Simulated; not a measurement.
# TaF3 (Pm-3m): notebook, part 2 of 2

Earlier steps stand in the parts before.

## (4) Elastic constants, PBEsol

Input file input.yaml:

```yaml
crystal:
  lattice:
    - [3.9012, 0.0, 0.0]
    - [0.0, 3.9012, 0.0]
    - [0.0, 0.0, 3.9012]
  atoms:
    - { symbol: Ta, position: [0.0, 0.0, 0.0] }
    - { symbol: F, position: [0.0, 0.0, 0.5] }
    - { symbol: F, position: [0.0, 0.5, 0.0] }
    - { symbol: F, position: [0.5, 0.0, 0.0] }
hamiltonian:
  xc: pbesol
  pseudopotentials: { kind: paw }
kpoints:
  mp_grid: { grid: [6, 6, 6] }
scf:
  occupations: { method: fermi_dirac, width: 0.05 }
output:
  forces: true
  stress: true
elastic:
  mode: relaxed_ion
  stencil: two_point
```

Potentials or basis: built-in PAW.

Run with:

```
$ dft run input.yaml --threads 2 --pin off --max-ram 5632MiB --backend cpu --events-out ev --progress --plain --runs-dir out
```

Output:

```text
Warning: RAYON_NUM_THREADS=2 ignored (pool sized by the plan → 2); use --threads N
Engine: dft, aarch64-unknown-linux-gnu
Pseudopotentials: kind: paw
Pseudopotential: Ta, paw, valence charge 13, recommended cutoff 420 eV (normal), Ta.paw
Pseudopotential: F, paw, valence charge 7, recommended cutoff 420 eV (normal), F.paw
Functional definition: PBEsol
  exchange = pbesol_x
  correlation = pbesol_c
Crystal: 4 atoms, lattice volume = 59.374 Å³
Basis set: ecut = 420 eV, 1189 PW (Γ), exchange–correlation on 54×54×54 points (8 copies of the dense FFT grid, shifted against one another)
Bands: 21, of which v1, the nominal top of the filled ones, is band 17 counted from 1 (16 counted from 0)
Symmetry: 48 space group operations
Space group: Pm-3m (ITA 221), of the structure as read, at distance tolerance 3.9e-5 Å
k-points: 20 of 216
Non-local potential: Ta, projectors of the file, l = 0: 3, l = 1: 2, l = 2: 2, l = 3: 1
Non-local potential: F, projectors of the file, l = 0: 2, l = 1: 2, l = 2: 1
PAW form: soft (Blöchl's): semilocal exchange-correlation on the pseudo side does not see the compensation charge
PAW frozen core: Ta, regenerated for the run's functional, and the local potential with it (the file was generated under x = pbe(κ = 0.804, μ = 0.2195149727645171), c = pbe(β = 0.06672455060314922))
PAW frozen core: F, regenerated for the run's functional, and the local potential with it (the file was generated under x = pbe(κ = 0.804, μ = 0.2195149727645171), c = pbe(β = 0.06672455060314922))
PAW one-centre angular grid: Ta, 590 points (default); XC on 64 Gauss nodes
PAW one-centre angular grid: F, 110 points (default); XC on 64 Gauss nodes
Initial density: superposition of atomic densities (neutral atoms: chi_scale 0, normalization atom), corrected by the library's trained network
Initial wavefunctions: pseudopotential atomic-orbital guess
Functional: x = pbesol(κ = 0.804, μ = 0.12345679012345678), c = pbesol(β = 0.046)
SCF iter   1: F=—  HF=-12208.487029 eV  |F-HF|=—  |Δ(HF+E_count)|=         —  Δρ=1.68e-2  dr2=1.04e-1  ethr=1.77e-3  ⟨swp⟩=6.0  Hψ=2036  notcnv=0
preconditioner: auto → LDOS  [metal: Δε(μ)=0.040 eV  Ē_g=10.996 eV  σ=0.050 eV  W_gap=0.19  n_scr=18 (ndim 8)  ℏωp=21.6 eV  f_vac=0.260  D(μ)=3.00/eV (n_scr^D=26)  β→1.0]
SCF iter   2: F=—  HF=-12208.464197 eV  |F-HF|=—  |Δ(HF+E_count)|=   2.28e-2  Δρ=7.61e-3  dr2=1.73e-2  ethr=3.06e-4  ⟨swp⟩=2.0  Hψ=908  notcnv=0  defer=2
SCF iter   3: F=—  HF=-12208.459818 eV  |F-HF|=—  |Δ(HF+E_count)|=   4.38e-3  Δρ=2.27e-3  dr2=3.01e-3  ethr=5.10e-5  ⟨swp⟩=2.0  Hψ=735  notcnv=0  defer=2
SCF iter   4: F=—  HF=-12208.459260 eV  |F-HF|=—  |Δ(HF+E_count)|=   5.59e-4  Δρ=4.64e-4  dr2=2.23e-4  ethr=8.85e-6  ⟨swp⟩=2.0  Hψ=684  notcnv=0  defer=2
SCF iter   5: F=—  HF=-12208.459194 eV  |F-HF|=—  |Δ(HF+E_count)|=   6.53e-5  Δρ=9.24e-5  dr2=7.56e-6  ethr=6.56e-7  ⟨swp⟩=2.5  Hψ=672  notcnv=0  defer=2
SCF iter   6: F=—  HF=-12208.458148 eV  |F-HF|=—  |Δ(HF+E_count)|=   1.05e-3  Δρ=3.22e-5  dr2=5.74e-7  ethr=2.22e-8  ⟨swp⟩=2.0  Hψ=752  notcnv=0  defer=2
SCF iter   7: F=—  HF=-12208.458150 eV  |F-HF|=—  |Δ(HF+E_count)|=   2.80e-6  Δρ=6.15e-6  dr2=7.97e-9  ethr=1.69e-9  ⟨swp⟩=2.4  Hψ=698  notcnv=0  defer=2
SCF iter   8: F=—  HF=-12208.458150 eV  |F-HF|=—  |Δ(HF+E_count)|=   8.31e-9  Δρ=1.59e-6  dr2=6.81e-10  ethr=2.34e-11  ⟨swp⟩=2.3  Hψ=688  notcnv=0  defer=2
SCF iter   9: F=—  HF=-12208.458150 eV  |F-HF|=—  |Δ(HF+E_count)|=   1.46e-9  Δρ=1.03e-7  dr2=1.33e-11  ethr=2.00e-12  ⟨swp⟩=2.2  Hψ=652  notcnv=0  defer=2
SCF iter  10: F=—  HF=-12208.458150 eV  |F-HF|=—  |Δ(HF+E_count)|=  1.27e-11  Δρ=1.61e-8  dr2=1.19e-13  ethr=3.90e-14 (applied; sched 1.00e-12)  ⟨swp⟩=2.1  Hψ=747  notcnv=0  defer=2
SCF iter  11: F=-12208.458150 eV  HF=-12208.458150 eV  |F-HF|=3.64e-12  |Δ(HF+E_count)|=  7.28e-12  Δρ=2.79e-9  dr2=2.01e-15  ethr=1.00e-12  ⟨swp⟩=4.7  Hψ=1436  notcnv=0
the search or the solves at the SCF's close seem to have found levels that the self-consistency loop had missed (the run counts 1). By its estimate they hold under 1e-12 electrons; where the run keeps them, the occupations were computed again with them
SCF 1 converged in 11 iterations: F = -12208.458150 eV  dr2 = 2.01e-15
Crystal: 4 atoms, lattice volume = 59.255 Å³
[... 51 lines left out ...]
SCF iter   7: F=—  HF=-12208.458213 eV  |F-HF|=—  |Δ(HF+E_count)|=  1.78e-10  Δρ=7.82e-8  dr2=3.57e-12  ethr=3.10e-13 (applied; sched 1.00e-12)  ⟨swp⟩=2.3  Hψ=1737  notcnv=0  defer=1
SCF iter   8: F=—  HF=-12208.458213 eV  |F-HF|=—  |Δ(HF+E_count)|=  3.64e-12  Δρ=8.40e-8  dr2=1.27e-12  ethr=1.05e-14 (applied; sched 1.00e-12)  ⟨swp⟩=2.0  Hψ=1930  notcnv=0  defer=1
SCF iter   9: F=-12208.458213 eV  HF=-12208.458213 eV  |F-HF|=5.46e-12  |Δ(HF+E_count)|=  3.64e-12  Δρ=1.24e-8  dr2=2.53e-14  ethr=1.00e-12  ⟨swp⟩=2.6  Hψ=4405  notcnv=0
SCF 5 converged in 9 iterations: F = -12208.458213 eV  dr2 = 2.53e-14
SCF converged after 11 iterations
Free energy (F): -12208.458150 eV
Harris-Foulkes:  -12208.458150 eV  (|F-HF|=3.64e-12)
Internal energy: -12208.435337 eV  (E = F + TS)
E sigma→0 (E₀):  -12208.446744 eV
Entropy (-TS):   -0.022813 eV (-5.703 meV/atom)
Fermi energy:    10.095477 eV
--- Per-component energies (eV) ---
  E_band       = -374.828020
  E_kinetic    = 995.785486
  E_local      = -3350.475915  (includes V_loc(G=0)·N_el)
  E_nonlocal   = 241.342201
  E_hartree    = 1280.789616
  E_xc         = -452.477428
  E_vxc        = -507.475486  (∫ρ·V_xc dr)
  E_paw        = -8856.322960  (= ΣΔE_a)
  E_vpaw       = -315.589403  (= ΣTr[D̂ρ^β])
  E_aug_tail   = 0.005868  (compensation charges beyond the density's cutoff)
  E_ewald      = -2067.423180
  E_core_change = 0.340974  (= ΣΔE_core)
  E_smearing   = -0.022813  (= −TS)
  E_closure    = -0.000000  (closes the sum)
  Σ components = -12208.458150   (vs F -12208.458150, Δ=0.00e0)
--- Forces (eV/Å), atoms counted from 1 ---
  atom   1  Ta     0.00000000     0.00000000     0.00000000
  atom   2  F      0.00000000     0.00000000     0.00000000
  atom   3  F      0.00000000     0.00000000     0.00000000
  atom   4  F      0.00000000    -0.00000000     0.00000000
  max |Σ_I F_I| component: 3.42e-29 eV/Å
--- Stress (GPa, compression-positive) ---
       20.339959       0.000000       0.000000
        0.000000      20.339959      -0.000000
       -0.000000       0.000000      20.339959
  P = ⅓ Tr σ = 20.3400 GPa (203.400 kbar)
--- Band table (eV; the first three rows and the last of 20) ---
  k-point 0: bands = ["-60.0259", "-26.9050", "-26.9050", "-26.9050", "-18.8665", "-18.5580", "-18.5580", "-0.0735", "-0.0735", "-0.0735", "0.8577", "0.8577", "0.8577", "0.9061", "0.9061", "0.9061", "8.7931", "8.7931", "8.7931", "9.5776", "12.6637"]
  k-point 1: bands = ["-60.0256", "-27.0052", "-26.9034", "-26.9034", "-18.7983", "-18.5563", "-18.3199", "-0.6089", "-0.0629", "-0.0629", "0.5357", "0.6943", "0.6943", "0.8234", "0.8934", "0.8934", "8.8147", "9.1981", "9.1981", "9.9889", "12.6961"]
  k-point 2: bands = ["-60.0248", "-27.1927", "-26.9003", "-26.9003", "-18.7627", "-18.5529", "-17.7216", "-1.9455", "-0.0246", "-0.0246", "0.2580", "0.3548", "0.3548", "0.7540", "0.8964", "0.8964", "8.8586", "10.0125", "10.0125", "11.0053", "12.7576"]
  k-point 19: bands = ["-60.0214", "-27.2668", "-27.2668", "-27.2668", "-17.3842", "-17.3842", "-17.3842", "-2.5920", "-2.5920", "-2.5561", "-1.2721", "-1.2721", "-1.2721", "1.5240", "1.5240", "1.5240", "11.8544", "11.8544", "11.8544", "13.7414", "17.5571"]
--- Elastic constants: 2 strain directions × 2 members + reference (group order 48) ---
  dense FFT box of the reference and of every strained cell: 27×27×27
  strains applied: 11, 23; error gains: componentwise 1.00 (the most a stress slope's error grows in a printed constant), spectral 1.73 (1 for all six strains in a standard setting)
  C = ∂σ_k/∂η_j (tension-positive GPa; Voigt order 11 22 33 23 13 12):
       459.348     71.750     71.750     -0.000     -0.000     -0.000
        71.750    459.348     71.750     -0.000     -0.000     -0.000
        71.750     71.750    459.348     -0.000     -0.000     -0.000
         0.000     -0.000      0.000    -34.298     -0.000      0.000
        -0.000     -0.000      0.000      0.000    -34.298      0.000
        -0.000      0.000     -0.000     -0.000     -0.000    -34.298
  reference stress σ⁰ (GPa):    -20.340    -20.340    -20.340      0.000      0.000     -0.000
  C* (energy form; C + prestress term) asymmetry max|C*_kj − C*_jk| = 2.842e-14 GPa — a small one proves nothing (zero by symmetry where the batch's group is 432, −43m or m−3m); a large one is finite-difference/SCF noise where every solve meets its electron count
  moduli (Voigt/Reuss/Hill, GPa): K = 200.95/200.95/200.95   G = 56.94/-64.81/-3.93   E = -11.88   ν = 0.510
  mechanically stable: NO (min eigenvalue of sym C = -34.30 GPa)
  strain η (Voigt 11):  stress-route row diagonal C_11 = 459.35 GPa, energy-path curvature d²(F+E_count+ΔE)/dδ²/Ω₀ = 461.88 GPa
         δ    σ_11 (GPa)             F (eV)   n_scf  n_hpsi   n_pw
    -2.000e-3     -21.2669      -12208.4427089       9   18029   1189   relax 0 steps, max|allowed force component| 7.15e-30 eV/Å
     2.000e-3     -19.4295      -12208.4730584       9   18835   1189   relax 0 steps, max|allowed force component| 2.56e-30 eV/Å
  strain η (Voigt 23):  stress-route row diagonal C_44 = -34.30 GPa, energy-path curvature d²(F+E_count+ΔE)/dδ²/Ω₀ = -19.63 GPa
         δ    σ_23 (GPa)             F (eV)   n_scf  n_hpsi   n_pw
    -2.000e-3       0.0686      -12208.4582125       9   25076   1189   relax 0 steps, max|allowed force component| 3.47e-29 eV/Å
     2.000e-3      -0.0686      -12208.4582125       9   24403   1189   relax 0 steps, max|allowed force component| 3.83e-29 eV/Å
```

elastic.tsv:

```text
[... 16 lines left out ...]
6	-1.2053437327e-31	7.8968855527e-30	-5.4738221263e-47	-4.0859001154e-31	-2.5181303622e-63	-3.4297519792e1	-8.6854169364e-18	-8.6854169364e-18	-8.6854169364e-18	-4.0859001154e-31	-2.5181303622e-63	-3.4297519792e1	1.4546018663e-33	-3.7167448122e-32	-2.3947971802e-48	1.6223767413e-32	9.9986686307e-65	1.6324567678e0
```

Run time: 17 s. Hardware: 2 threads of Arm Neoverse N1, shared host; peak memory 0.37 GiB.

What came out:

```
Free energy                     : -12208.4582 eV
Pressure                        : 20.3 GPa
Band gap on the k mesh          : none (metal or under the smearing width)
Elastic constants C11, C12, C44 : 459, 72, -34 GPa
Voigt bulk modulus              : 201 GPa
```

Levels at points of the mesh, in eV from the Fermi level:
```csv
k point,band 13,band 14,band 15,band 16,band 17,band 18,band 19,band 20,band 21
"(0.00, 0.00, 0.00)",-9.24,-9.19,-9.19,-9.19,-1.30,-1.30,-1.30,-0.52,2.57
"(0.00, 0.00, -0.50)",-9.92,-9.37,-9.20,-9.20,-1.21,0.33,0.33,2.20,2.37
"(0.00, -0.50, -0.50)",-9.72,-9.62,-9.62,-8.58,0.44,0.44,1.48,3.26,4.87
"(-0.50, -0.50, -0.50)",-11.37,-8.57,-8.57,-8.57,1.76,1.76,1.76,3.65,7.46
```

Elastic tensor in Voigt notation (GPa, in the Cartesian axes of the cell as first typed):
```
459  72  72   0   0   0
 72 459  72   0   0   0
 72  72 459   0   0   0
  0   0   0 -34   0   0
  0   0   0   0 -34   0
  0   0   0   0   0 -34
```

Caveat: the cell is more than 3 GPa from zero pressure, which shifts response properties; the elastic tensor has a negative eigenvalue, so either the cell is unstable as it stands or the mesh is too thin; so large a pressure means that the cell lies far from this level's equilibrium, or that cutoff or potentials fall short; the pressure holds a Pulay correction of +0.6 GPa for the finite cutoff; the PAW data sets come from PBE, with cores solved anew for the run's functional, which leaves a small shift of forces and pressure. Spin-orbit coupling is left out, which matters for the levels of Ta.

## (5) Overview

| task | spin | k mesh | points for each segment of the path | atoms under strain | gap on the mesh (eV) | pressure (GPa) |
| --- | --- | --- | --- | --- | --- | --- |
| band structure | SOC, no magnetisation | 7 × 7 × 7 | 14 | - | none | 20.9 |
| phonons | off | 6 × 6 × 6 | - | - | none | - |
| elastic constants | off | 6 × 6 × 6 | - | relaxed | none | 20.3 |

Alike in all rows: level PBEsol; potentials or basis built-in PAW; cell as given; cutoff (eV) 420; smearing fermi-dirac 0.05 eV.

Caveats: the PAW data sets come from PBE, with cores solved anew for the run's functional, which leaves a small shift of forces and pressure; the cell is more than 3 GPa from zero pressure, which shifts response properties (some runs); the elastic tensor has a negative eigenvalue, so either the cell is unstable as it stands or the mesh is too thin (some runs); so large a pressure means that the cell lies far from this level's equilibrium, or that cutoff or potentials fall short (some runs).

Absolute energies hang on the potentials; compare differences alone.
